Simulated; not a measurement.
InRh under changes of volume

One of the cells (16.323 Å³/atom); the others are scaled copies at fixed shape and fractional positions:

```xyz
2
Lattice="3.1960 0.0000 0.0000 0.0000 3.1960 0.0000 0.0000 0.0000 3.1960" Properties=species:S:1:pos:R:3 pbc="T T T"
In    1.5980    1.5980    1.5980
Rh    0.0000    0.0000    0.0000
```

| Quantity | Value |
| --- | --- |
| Program | unnamed code |
| Functional | LDA |
| Potentials or basis | built-in PAW |
| Cutoff | 420 eV (not typed: the program's choice for these potentials) |
| k mesh | 8 × 8 × 8 |
| Occupations | fermi-dirac, width 0.05 eV |
| Spin | no spin polarisation |

```tsv
volume (Å³/atom)	energy over the lowest point (meV/atom)	pressure (GPa)
15.343	7.13	5.8
15.670	0.00	1.4
15.996	1.25	-2.5
16.323	9.85	-5.9
16.649	?	?
16.976	45.68	-11.4
17.302	71.43	-13.8
```

Q: What does the run at 16.649 Å³/atom give?

A: Energy over the lowest point 24.94 meV/atom; pressure -8.8 GPa.

Worked out: A Birch-Murnaghan fit of order 3 (a polynomial in V^(-2/3)) to the other rows has its minimum at 15.78 Å³/atom with B0 = V·E''(V) = 189 GPa and B' = 5.1. It gives 24.89 meV/atom at 16.649 Å³/atom, against the run's 24.94, and -dE/dV = -8.8 GPa, against -8.8.

Energies are extrapolated to zero smearing.

Caveats: the PAW data sets come from PBE, with cores solved anew for the run's functional, which leaves a small shift of forces and pressure.

Timing: 7 timed runs behind this (LDA single point; inputs of 2 atoms) took 2.5 to 4.5 s of wall time each (median 3.6 s), on 2 threads of Intel Xeon at 2.5 GHz (Skylake/Cascade Lake). Launch command: `dft run input.yaml --threads 2 --pin off --max-ram 5632MiB --backend cpu --events-out ev --progress --plain --runs-dir out`. The hosts were shared, so the times are rough. The program was a development build.
